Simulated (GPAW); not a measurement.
## AgAu in GPAW: the effect of strain biaxial xy

The system is AgAu.

```xyz
2
Lattice="2.7591 0.0000 0.0000 -1.3795 2.3894 0.0000 0.0000 0.0000 4.6969" Properties=species:S:1:pos:R:3 pbc="T T T"
Au    1.3795    0.7965    0.0000
Ag    0.0000    0.0000    2.3485
```

The cell comes from a database or a generator and needn't be the stable form of this composition.

Alike in all runs:

| Item | Value |
| --- | --- |
| Program | GPAW 26.7.0 |
| Task | single point |
| Functional | PBE |
| Potentials or basis | GPAW PAW data sets (gpaw-data 1.2.1) |
| Cutoff | 600 eV |
| Basis | pw |
| k mesh | 9 × 9 × 5 |
| Occupations | fermi-dirac, width 0.05 eV |
| Spin | no spin polarisation |
| Maxiter | 150 |

```csv
strain biaxial xy,pressure (GPa)
-0.06,26.9
-0.04,16.8
-0.02,9.1
-0.01,5.9
0,3.1
0.01,0.7
0.02,-1.4
0.04,?
0.06,-7.2
```

Problem. What does the run with strain biaxial xy 0.04 give?

Solution. Pressure -4.7 GPa.

Worked out: A parabola through the other rows of the pressure, of slope -130 GPa per unit of strain biaxial xy there, gives -5.1 GPa, against the run's -4.7.

Caveats: with these Cu and Au data sets, volumes or pressures lay over 1.5 % or 2 GPa off other programs in two to four cells of ten; the density grid can change from cell to cell, which puts small steps into energies and stress.

Time and hardware: 9 timed runs behind this (PBE single point; inputs of 2 atoms) took 17 to 26 s of wall time each (median 25 s), on one thread of Arm Neoverse V1. The hosts were shared with other jobs.
